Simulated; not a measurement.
HgPPt₅: what symmetry allows forces and stress to be

```
CELL_PARAMETERS angstrom
4.08100 0.00000 0.00000
0.00000 4.08100 0.00000
0.00000 0.00000 6.82080
ATOMIC_POSITIONS crystal
Hg 0.50000 0.50000 0.04862
P 0.00000 0.00000 0.50524
Pt 0.00000 0.50000 0.28944
Pt 0.00000 0.50000 0.69035
Pt 0.50000 0.00000 0.28944
Pt 0.50000 0.00000 0.69035
Pt 0.00000 0.00000 0.98657
```

All numbers below come from DFT PBE, scalar-relativistic, plane waves, PAW.

Cutoff 420 eV; k points 10×10×6 on the computed 7-atom cell (Γ-centred); Gaussian smearing, width 0.10 eV; no spin polarisation.

This distorted cell has space group P4mm, with 8 operations.

Question: Without a calculation: in which directions can each atom feel a force?

Answer: A force must be left unchanged by every operation that keeps its atom in place, so it lies in the space that those operations leave fixed. Atoms that the group maps onto each other feel forces of one size.
```
atom site symmetry operations at the site equivalent to atom allowed force (Cartesian)
 Hg1            4mm                       8                   1   along (0.00, 0.00, 1.00)
  P2            4mm                       8                   2   along (0.00, 0.00, 1.00)
 Pt3           2mm.                       4                   3   along (0.00, 0.00, 1.00)
 Pt4           2mm.                       4                   4   along (0.00, 0.00, 1.00)
 Pt5           2mm.                       4                   3   along (0.00, 0.00, 1.00)
 Pt6           2mm.                       4                   4   along (0.00, 0.00, 1.00)
 Pt7            4mm                       8                   7   along (0.00, 0.00, 1.00)
```

That leaves 5 independent force components of 21, tied by 1 condition that the forces sum to zero, so 4 remain. A relaxation in this cell that keeps the symmetry moves the atoms in these directions alone.

Question: And the stress tensor?

Answer: It must be invariant under the point group, which leaves 2 independent components: yz, xz, xy vanish; xx = yy.

Question: Do the computed values obey this?

Answer: Yes. Forces (eV/Å):
```
Hg1  0.000  0.000 -3.986
P2   0.000  0.000 -0.512
Pt3  0.000  0.000  1.540
Pt4  0.000  0.000  0.878
Pt5  0.000  0.000  1.540
Pt6  0.000  0.000  0.878
Pt7  0.000  0.000 -0.339
```

Stress (GPa, compression positive, xx yy zz yz xz xy): 1.88 1.88 13.14 0.00 0.00 0.00. The program imposes the same operations on density, forces and stress, so this confirms the analysis and is no independent test of the calculation.

Spin–orbit coupling is left out, which can shift energies with elements as heavy as these.

Cost: 1 run of about 0.94 core-minutes, on Arm Neoverse V2 (shared hosts).